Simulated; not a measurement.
Rigid (110) slab of CoSi2, space group Fm-3m (No. 225):

```
CELL_PARAMETERS angstrom
3.75651 0.00000 0.00000
0.00000 5.31251 0.00000
0.00000 0.00000 22.63477
ATOMIC_POSITIONS crystal
Co 0.50000 0.50000 0.37553
Si 0.00000 0.75000 0.37553
Si 0.00000 0.25000 0.37553
Co 0.00000 0.00000 0.45851
Si 0.50000 0.25000 0.45851
Si 0.50000 0.75000 0.45851
Co 0.50000 0.50000 0.54078
Si 0.00000 0.75201 0.54254
Si 0.00000 0.24799 0.54254
Co 0.00000 0.00000 0.62527
Si 0.50000 0.24932 0.62229
Si 0.50000 0.75068 0.62229
```

Level of theory: DFT PBEsol, scalar-relativistic, plane waves, PAW. Plane waves to 420 eV, a k mesh through Γ of 8×6×1 on the computed 13-atom cell and Gaussian smearing (0.10 eV); collinear spin from starting moments 0 0 0 0 0 0 0 0 0 0 0 0 2 μB. The cell repeats along c with a dipole correction in the vacuum.

An adatom of Ni is held over the places (i/4, j/4) of the 1×1 surface cell, counted from the highest atom (Co), and only its height relaxes; one adatom per 20.0 Å².

**Question.** What is the energy landscape, counted from the lowest point of this grid?

**Answer.** Energies in eV:

```csv
i,j=0,j=1,j=2,j=3
0,3.49,2.39,0.00,2.39
1,2.77,2.57,1.60,2.57
2,1.80,2.91,1.90,2.91
3,2.77,2.57,1.60,2.57
```

Heights over the highest slab atom in Å:

| i | j=0 | j=1 | j=2 | j=3 |
| --- | --- | --- | --- | --- |
| 0 | 2.10 | 1.59 | -0.01 | 1.59 |
| 1 | 1.85 | 1.76 | 1.32 | 1.76 |
| 2 | 1.63 | 1.96 | 1.60 | 1.96 |
| 3 | 1.85 | 1.76 | 1.32 | 1.76 |

Spin polarisation was left out for CoSi2 (a zero moment there is imposed), and a magnetic state may lie lower.

Wall-clock times, where recorded: PBEsol cell relaxation (3 atoms), 44 s on one thread of AMD EPYC 7R43 (Zen 3); PBEsol relaxation (10 runs, 12 to 13 atoms), 1.9 to 10 min each on 2 to 4 threads of Arm Neoverse V2. Launch command of the longest: `dft run input.yaml --threads 4 --pin off --max-ram 10240MiB --backend cpu --events-out ev --progress --plain --runs-dir out`. This isn't a like-for-like benchmark. The hosts were shared, and the program was a development build.
